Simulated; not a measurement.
Single points with PBE, PAW, spin-restricted, at the geometries given.

Question: Which of them gave these results: gap on the mesh 0.73 eV, pressure 2.0 GPa, largest force 0.00 eV/Å, largest positive Bader charge +0.51 e?
A.
CdTe (420 eV, 7×7×7 mesh on the cell that ran, as a rule the primitive one, fermi-dirac 0.0238 eV)
```
Cd Te
1.0
     0.00000    3.25515    3.25515
     3.25515    0.00000    3.25515
     3.25515    3.25515    0.00000
Cd Te
1 1
Cartesian
  0.0000 0.0000 0.0000
  1.6276 1.6276 1.6276
```
B.
CdAg (420 eV, 10×10×10 mesh on the cell that ran, as a rule the primitive one, fermi-dirac 0.1 eV)
Space group Pm-3m (No. 221). a = 3.506 Å, b = 3.506 Å, c = 3.506 Å, α = 90.00°, β = 90.00°, γ = 90.00°
```tsv
atom	site	symmetry	x	y	z
Cd	1b	m-3m	0.5000	0.5000	0.5000
Ag	1a	m-3m	0.0000	0.0000	0.0000
```
C.
ScF3 (420 eV, 6×6×6 mesh on the cell that ran, as a rule the primitive one, fermi-dirac 0.1343 eV)
Space group R-3c:H (No. 167). a = 5.095 Å, b = 5.095 Å, c = 13.874 Å, α = 90.00°, β = 90.00°, γ = 120.00°
```
atom  site  symmetry       x       y       z
  Sc    6b       -3.  0.0000  0.0000  0.5000
   F   18e        .2  0.9671  0.6667  0.4167
```

Answer: A. The others gave CdAg: no gap, -5.7 GPa; ScF3: gap 6.98 eV, 9.3 GPa.

Origins: CdAg, a known structure type with other elements, at an estimated volume; CdTe, a database entry at a rescaled volume; ScF3, a known structure type with other elements, at an estimated volume. Caveats for one or more cells: no spin-orbit coupling, which can shift this gap by tenths of an eV.

Time and hardware: 3 timed runs behind this (inputs of 2 to 8 atoms) needed 6.8 to 55 s of wall time each, on one thread (processor not recorded). The program was a development build.
